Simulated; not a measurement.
Computed with DFT PBE, scalar-relativistic, plane waves, PAW. Settings: cutoff 420 eV, Γ-centred meshes no coarser than 0.19 Å⁻¹ for metals and 0.3 Å⁻¹ for insulators (2π included), Gaussian smearing.

Temperature and zero-point effects are left out. Only the structures computed here compete, so a lower one can exist. No run is spin-polarised.

3 distinct structures were compared, and 2 of them are shown here.

Question: Order these relaxed structures of K2MgF4 by energy, lowest first, with the energy over the lowest of them.
A.

Space group I4/mmm (No. 139). a = 4.037 Å, b = 4.037 Å, c = 13.346 Å, α = 90.00°, β = 90.00°, γ = 90.00°
```
atom  site  symmetry       x       y       z
   K    4e       4mm  0.5000  0.5000  0.1479
  Mg    2a     4/mmm  0.0000  0.0000  0.0000
   F    4c      mmm.  0.0000  0.5000  0.0000
   F    4e       4mm  0.5000  0.5000  0.3481
```

B.

Space group P-42m (No. 111). a = 6.273 Å, b = 6.273 Å, c = 4.295 Å, α = 90.00°, β = 90.00°, γ = 90.00°
```
atom  site  symmetry       x       y       z
   K    2f      222.  0.0000  0.5000  0.5000
  Mg    1a      -42m  0.0000  0.0000  0.0000
   F    4n       ..m  0.1866  0.1866  0.2141
```

Answer: A (0 meV/atom), B (130 meV/atom).

Wall-clock times, where recorded: PBE relaxation (2 atoms), 25 s; PBE cell relaxation (5 runs, 2 to 7 atoms), 16 s to 3.2 min each. They ran on one thread of Arm Neoverse V1 or Arm Neoverse V2 (where recorded). Each time covers all that its run computed. Some hosts were shared with other jobs. The program was a development build.
